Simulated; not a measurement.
Runs of the program on LaNiC2. It takes space group Amm2 (No. 38, orthorhombic). Conventional cell: a = 3.997 Å, b = 4.539 Å, c = 6.119 Å, α = 90.00°, β = 90.00°, γ = 90.00°. La (site symmetry mm2) is surrounded by 8 C at 2.80 to 2.83 Å and 6 Ni at 3.10 to 3.11 Å. Ni (site symmetry mm2) is surrounded by 4 C at 1.97 to 2.02 Å. Around C (site symmetry m) lie 1 C at 1.36 Å. The cell is a database's computed one.

```csv
task,level,cell,k mesh,smearing,points for each segment of the path,atoms under strain,gap on the mesh (eV),pressure (GPa),moment (μB),largest force (eV/Å)
band structure,PBE,as given,7 × 7 × 7,fermi-dirac 0.05 eV,14,-,none,1.6,0.00,0.12
single point,PBE,as given,7 × 7 × 7,gaussian 0.011 eV,-,-,none,1.5,0.08,(b)
relaxation of cell and atoms,PBE,relaxed,7 × 7 × 7,fermi-dirac 0.05 eV,-,-,-,0.0,0.00,0.01
elastic constants,PBEsol,as given,5 × 5 × 5,fermi-dirac 0.05 eV,-,relaxed,none,(a),0.00,-
phonons,PBEsol,as given,5 × 5 × 5,fermi-dirac 0.05 eV,-,-,none,-,0.00,-
```

Alike in all rows: potentials or basis built-in PAW; spin collinear, ferromagnetic start; cutoff (eV) 420.

Estimate the missing entries.

(a) -3.6; (b) 0.11.

Caveats: the starting moments weren't kept (some runs); the PAW data sets come from PBE, with cores solved anew for the run's functional, which leaves a small shift of forces and pressure (some runs); spin-orbit coupling is left out, which moves the levels of the heavy elements (some runs); the plane-wave basis is chosen anew once the cell has moved, so the energies of steps on either side of that aren't comparable (some runs); the cell is more than 3 GPa from zero pressure, which shifts response properties (some runs); elastic constants of metals need much finer meshes, so these are rough (some runs).

A k mesh can miss the band edges, and the runs leave out spin-orbit coupling on La.

A gap of «none» marks a metal or a gap under the smearing width.

Wall times: PBE single point (4 atoms), 17 s; PBE band structure (4 atoms), 27 s; PBEsol phonon run, 43 s; PBE cell relaxation (4 atoms), 81 s; PBEsol elastic-constant run (4 atoms), 85 s. They ran on 2 threads of Intel Xeon 6975P-C (Granite Rapids) or Intel Xeon Platinum 8488C (Sapphire Rapids). Launch command: `dft run input.yaml --threads 2 --pin off --max-ram 5632MiB --backend cpu --events-out ev --progress --plain --runs-dir out`. The times give a sense of scale, and aren't a controlled comparison. The hosts were shared with other jobs. The program was a development build.
